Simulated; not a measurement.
## A run on GaAgP2Se6

```yaml
crystal:
  lattice:
    - [6.3922623536, 0.0, 0.0]
    - [-3.1961311768, 5.5358615859, 0.0]
    - [0.0, 0.0, 13.84501139]
  atoms:
    - { symbol: Ga, position: [0.0, 0.0, 0.25], spin: 2.0 }
    - { symbol: Ga, position: [0.0, 0.0, 0.75], spin: 3.0 }
    - { symbol: Ag, position: [0.3333333333, 0.6666666667, 0.75], spin: 1.0 }
    - { symbol: Ag, position: [0.6666666667, 0.3333333333, 0.25], spin: 3.0 }
    - { symbol: P, position: [0.6666666667, 0.3333333333, 0.6698001], spin: 3.0 }
    - { symbol: P, position: [0.6666666667, 0.3333333333, 0.8301999], spin: 2.0 }
    - { symbol: P, position: [0.3333333333, 0.6666666667, 0.3301999], spin: 2.0 }
    - { symbol: P, position: [0.3333333333, 0.6666666667, 0.1698001], spin: 2.0 }
    - { symbol: Se, position: [0.67946781, 0.98033519, 0.12631644], spin: 1.0 }
    - { symbol: Se, position: [0.67946781, 0.69913262, 0.37368356], spin: 3.0 }
    - { symbol: Se, position: [0.30086738, 0.32053219, 0.12631644], spin: 1.0 }
    - { symbol: Se, position: [0.30086738, 0.98033519, 0.37368356], spin: 3.0 }
    - { symbol: Se, position: [0.69913262, 0.67946781, 0.87368356], spin: 3.0 }
    - { symbol: Se, position: [0.32053219, 0.01966481, 0.87368356], spin: 3.0 }
    - { symbol: Se, position: [0.98033519, 0.30086738, 0.87368356], spin: 3.0 }
    - { symbol: Se, position: [0.32053219, 0.30086738, 0.62631644], spin: 2.0 }
    - { symbol: Se, position: [0.98033519, 0.67946781, 0.62631644], spin: 3.0 }
    - { symbol: Se, position: [0.69913262, 0.01966481, 0.62631644], spin: 1.0 }
    - { symbol: Se, position: [0.01966481, 0.32053219, 0.37368356], spin: 3.0 }
    - { symbol: Se, position: [0.01966481, 0.69913262, 0.12631644], spin: 2.0 }
kpoints:
  mp_grid: { grid: [5, 5, 2] }
scf:
  occupations: { method: fermi_dirac, width: 0.02 }
  mixing: { preconditioner: none }
hamiltonian:
  xc: pbe
  pseudopotentials: { kind: nc }
output:
  forces: true
  stress: true
  populations: true
  efg: { quadrupole_moments_barn: { Ga: 0.107 }, contact_densities: true }
magnetization:
  spin_polarized: true
```

```sh
dft run input.yaml --threads 1 --pin off --max-ram 2560MiB --backend cpu --events-out ev --progress --plain --runs-dir out
```

Q: Does this calculation finish, and if not, why?

A: The program refused the input. The program says:

```
Error: output.efg without hamiltonian.pseudopotentials.kind: paw|paw_fr|all_electron or hamiltonian.pseudopotentials.kind: all_electron — the all-electron EFG reconstruction needs the PAW one-centre densities; drop the efg request, or set kind: paw (paw_fr under spin-orbit coupling) (under a functional that reads the kinetic-energy density, kind: paw is refused in some combinations and carries risks of its own in the rest: see hamiltonian.xc for the refusals and hamiltonian.pseudopotentials.kind for the risks, both in the input reference; kind: paw is refused beside gw.static_remainder)
```

Against a sound input the change was `scf.mixing.preconditioner`: not typed → none; `magnetization`: not typed → {spin_polarized: true}; `hamiltonian.pseudopotentials`: {kind: paw} → {kind: nc}. The message points to `hamiltonian.pseudopotentials`.

With the sound settings the run converges and gives V_zz (10²¹ V/m²) Ga -1.46 (η 0.00), Ag -1.61 (η 0.00), P -0.26 (η 0.00), Se 41.4 (η 0.38). The largest force is 0.3 eV/Å, so the atoms aren't at the calculated equilibrium and relaxing them would move these values. Without spin–orbit coupling (the program notes it for Ag) the gradients can shift by some per cent, and by up to a factor of two, as the program warns. With a gap of 0.6 eV on this mesh, small gradients can still move by 0.1 × 10²¹ V/m² or more as the k-mesh gets denser.
